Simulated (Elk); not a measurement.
An Elk run on TmZn with settings drawn from a wide range, so not all are converged; totals and levels move with the basis, and no second program has checked them. These are results of Elk 11.2.3 with local patches, DFT, AM05, all-electron APW+lo, Dirac cores, scalar-relativistic bands, not measurements. Elk's input is in atomic units.

Command: `OMP_NUM_THREADS=1 elk`

```
tasks
  0
  110
  115
  15
  33
  43
  53
  73

xctype
  30

rgkmax
  7.5

gmaxvr
  16

lmaxapw
  12

lmaxo
  6

lmaxi
  4

nrmtscf
  2

nempty
  12

epspot
  1e-05

epsengy
  1e-05

maxscl
  100

swidth
  0.001

stype
  1

lradstp
  4

mixtype
  3

hmaxvr
  6

nxlo
  2

reducebf
  0.5

spinpol
  .true.

tforce
  .false.

lorbcnd
  .true.

autolinengy
  .true.

sppath
  './'

avec
  6.59592916105 0.00000000000 0.00000000000
  0.00000000000 6.59592916105 0.00000000000
  0.00000000000 0.00000000000 6.59592916105

atoms
  2
  'Tm.in'
  1
  0.000000000000 0.000000000000 0.000000000000   0.000 0.000 -2.000
  'Zn.in'
  1
  0.500000000000 0.500000000000 0.500000000000   0.000 0.000 0.000

ngridk
  9 9 9

plot3d
  0 0 0
  1 0 0
  0 1 0
  0 0 1
  18 18 18
```

Muffin-tin radii in the species files: Tm 2.52, Zn 2.16 bohr.

The geometry is COD entry 1539463, unchecked; take it as a test cell. The listed cell was then made from it by scaling, straining or moving an atom.

Problem. What does the run give?

Solution. It refused before any iteration.
```
Error(init0): requested spin-polarised run with spin-unpolarised
 exchange-correlation functional
```

Timing: the Elk run behind this (2 atoms in its input) lasted 0.03 s of wall time on one thread (processor not recorded).
